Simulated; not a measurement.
## Two inputs for SiO2

This input was run with an electronic-structure code:

```yaml
crystal:
  lattice:
    - [4.9307837218, 0.0, 0.0]
    - [0.0, 8.17971366, 0.0]
    - [-2.3780493166, 0.0, 4.4040313598]
  atoms:
    - { symbol: Si, position: [0.58146214, 0.9377826, 0.34949101] }
    - { symbol: Si, position: [0.74575334, 0.56365971, 0.3062191] }
    - { symbol: Si, position: [0.41853786, 0.4377826, 0.65050899] }
    - { symbol: Si, position: [0.25424666, 0.06365971, 0.6937809] }
    - { symbol: O, position: [0.45117988, 0.94626616, 0.59021594] }
    - { symbol: O, position: [0.65077594, 0.75068899, 0.3094447] }
    - { symbol: O, position: [0.10910545, 0.54541515, 0.53409971] }
    - { symbol: O, position: [0.67750332, 0.51128639, 0.96943849] }
    - { symbol: O, position: [0.54882012, 0.44626616, 0.40978406] }
    - { symbol: O, position: [0.34922406, 0.25068899, 0.6905553] }
    - { symbol: O, position: [0.89089455, 0.04541515, 0.46590029] }
    - { symbol: O, position: [0.32249668, 0.01128639, 0.03056151] }
kpoints:
  mp_grid: { grid: [5, 3, 5] }
scf:
  occupations: { method: cold, width: 0.05 }
hamiltonian:
  xc: pbe
  pseudopotentials: { kind: paw, frozen_core: stored }
output:
  forces: true
  stress: true
  populations: true
  efg: { quadrupole_moments_barn: { O: -0.02558 } }
basis:
  ecutwfc: "800 eV"
  ecutrho_ratio: 9
```

It converged. Of its output the block on the nuclei alone is shown, without the SCF iterations, energies, forces and stress (one atom of each set):

```
--- PAW observables at the nuclei: V_zz in 10²¹ V/m², potentials from the cell's mean, atoms counted from 1 ---
  atom   1  Si V_zz =    +0.373543   η = 0.5198   by run symmetry: allowed
            electrostatic potential = -1353.400794 V   contact ρ = none
  atom   2  Si V_zz =    +0.350088   η = 0.1820   by run symmetry: allowed
            electrostatic potential = -1353.401911 V   contact ρ = none
  atom   5  O  V_zz =    +9.376071   η = 0.2251   by run symmetry: allowed   C_q = -5.7993 MHz
            electrostatic potential = -617.779794 V   contact ρ = none
  atom   6  O  V_zz =   +10.535996   η = 0.0291   by run symmetry: allowed   C_q = -6.5167 MHz
            electrostatic potential = -617.704951 V   contact ρ = none
  atom   7  O  V_zz =    +9.745075   η = 0.1484   by run symmetry: allowed   C_q = -6.0275 MHz
            electrostatic potential = -617.760441 V   contact ρ = none
  atom   8  O  V_zz =    +9.520828   η = 0.2012   by run symmetry: allowed   C_q = -5.8888 MHz
            electrostatic potential = -617.749347 V   contact ρ = none
```

Question: Can these gradients be trusted, and how do they compare with a run on standard settings?

Answer: They agree with the standard run. Against the standard input the change is `basis.ecutwfc`: not typed → 800 eV; `scf.occupations.method`: fermi_dirac → cold; `scf.occupations.width`: 0.02 → 0.05; `basis.ecutrho_ratio`: not typed → 9. A site carries the number of its first atom; V_zz in 10²¹ V/m².

```csv
site,atom,V_zz standard,η standard,V_zz here,η here
Si1,1,0.37,0.52,0.37,0.52
Si2,2,0.35,0.18,0.35,0.18
O5,5,9.34,0.23,9.38,0.23
O6,6,10.50,0.03,10.54,0.03
O7,7,9.71,0.15,9.75,0.15
O8,8,9.48,0.20,9.52,0.20
```

The largest change of V_zz is on O6, from 10.50 to 10.54. The gap of 5.7 eV is far wider than the smearing, so the levels stay full or empty whatever the smearing's form; with a small gap this would fail. SCF iterations: 7 and 7.

On the reference run: At this cell the principal stresses reach 5 GPa in size with PBE, which can matter for small gradients. The largest force is 0.3 eV/Å, so the atoms aren't at the calculated equilibrium and relaxing them would move these values.

Timing: of two timed runs behind this (inputs of 12 atoms), the shorter needed 13 s of wall time and the longer 34 s, on one thread of AMD EPYC 9R14 (Zen 4). Launch command: `dft run input.yaml --threads 1 --pin off --max-ram 3072MiB --backend cpu --events-out ev --progress --plain --runs-dir out`. The hosts were shared, and the program was a development build.
